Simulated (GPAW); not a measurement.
InAg3 in GPAW: the effect of target pressure

Crystal: InAg3.

```
In Ag
1.0
     4.14400    0.00000    0.00000
     0.00000    4.14400    0.00000
     0.00000    0.00000    4.14400
In Ag
1 3
Direct
  0.00000 0.00000 0.00000
  0.50000 0.50000 0.00000
  0.50000 0.00000 0.50000
  0.00000 0.50000 0.50000
```

Alike in all runs:

```yaml
Program: GPAW 26.7.0
Task: relaxation of cell and atoms
Functional: PBEsol
Potentials_or_basis: PAW data sets generated in the run's folder for this functional
Cutoff: 600 eV
Basis: pw
k_mesh: 6 × 6 × 6
Occupations: fermi-dirac, width 0.05 eV
Spin: no spin polarisation
```

Each run relaxes the cell or the atoms first.

| target pressure | target pressure | relaxed volume (Å³/atom) |
| --- | --- | --- |
| 0 GPa | - | 17.67 |
| 2 GPa | 2 GPa | 17.35 |
| 5 GPa | 5 GPa | 16.96 |
| 10 GPa | 10 GPa | 16.41 |
| 20 GPa | 20 GPa | 15.53 |
| 30 GPa | 30 GPa | ? |

Problem. What does the run with target pressure 30 GPa give?

Solution. Relaxed volume 14.87 Å³/atom.

Worked out: In Murnaghan's law V^(-B') rises as a straight line in P. The other rows fit best with B' = 4.7, V0 = 17.66 Å³/atom and B0 = 114 GPa, which gives 14.87 Å³/atom at 30 GPa, against the run's 14.87.

Caveats: the real-space grid changes only in steps as the cell moves; the volume moved by over 15 % at a fixed basis, so the end points are rough (some runs).

Run times: 6 timed runs behind this (PBEsol cell relaxation; inputs of 4 atoms) needed 1.7 to 3.1 min of wall time each (median 2.5 min), on one thread of Arm Neoverse V2. The hosts were shared with other jobs.
